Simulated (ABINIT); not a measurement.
CrB2 in ABINIT: the effect of starting spin order

The system is CrB2.

```
Cr B
1.0
     2.97000    0.00000    0.00000
    -1.48500    2.57210    0.00000
     0.00000    0.00000    3.07000
Cr B
1 2
Direct
  0.00000 0.00000 0.00000
  0.66667 0.33333 0.50000
  0.33333 0.66667 0.50000
```

Alike in all runs:

| Item | Value |
| --- | --- |
| Program | ABINIT 10.8.3 (patched build) |
| Task | single point |
| Functional | PBE |
| Potentials or basis | JTH PAW PBE v2.0 |
| Cutoff | 626 eV |
| Occupations | fermi-dirac, width 0.05 eV |

Task: One run gave: final net moment -1.19 μB; final largest site moment 1.16 μB. Which starting spin order did it use?
A. ferrimagnetic start
B. ferromagnetic start, larger moments
C. random start
D. non-magnetic
E. antiferromagnetic start

Result: C.

| starting spin order | k mesh | final net moment (μB) | final largest site moment (μB) |
| --- | --- | --- | --- |
| non-magnetic | 8 × 8 × 7 | 0.00 | 0.00 |
| ferromagnetic start | 8 × 8 × 7 | 1.19 | 1.16 |
| ferromagnetic start, larger moments | 8 × 8 × 7 | 1.19 | 1.16 |
| antiferromagnetic start | 8 × 8 × 4 | 0.00 | 1.34 |
| ferrimagnetic start | 8 × 8 × 4 | 0.00 | 1.34 |
| random start | 8 × 8 × 7 | -1.19 | 1.16 |

Caveats: the atomic spheres overlap; a cell with one magnetic atom can't hold antiferromagnetic order, which such compounds often take (some runs); small starting moments can end in a higher magnetic state in this program (some runs); the moment fell far below its start of 5 μB, so a state of higher moment may lie lower in energy (some runs).

Cost: 6 timed runs behind this (PBE single point; inputs of 3 to 6 atoms) took 27 s to 4.9 min of wall time each (median 61 s), on one thread of Intel Xeon Platinum 8488C (Sapphire Rapids). Launch command: `abinit run.abi > log 2>&1`. The hosts were shared with other jobs, which can slow a run.
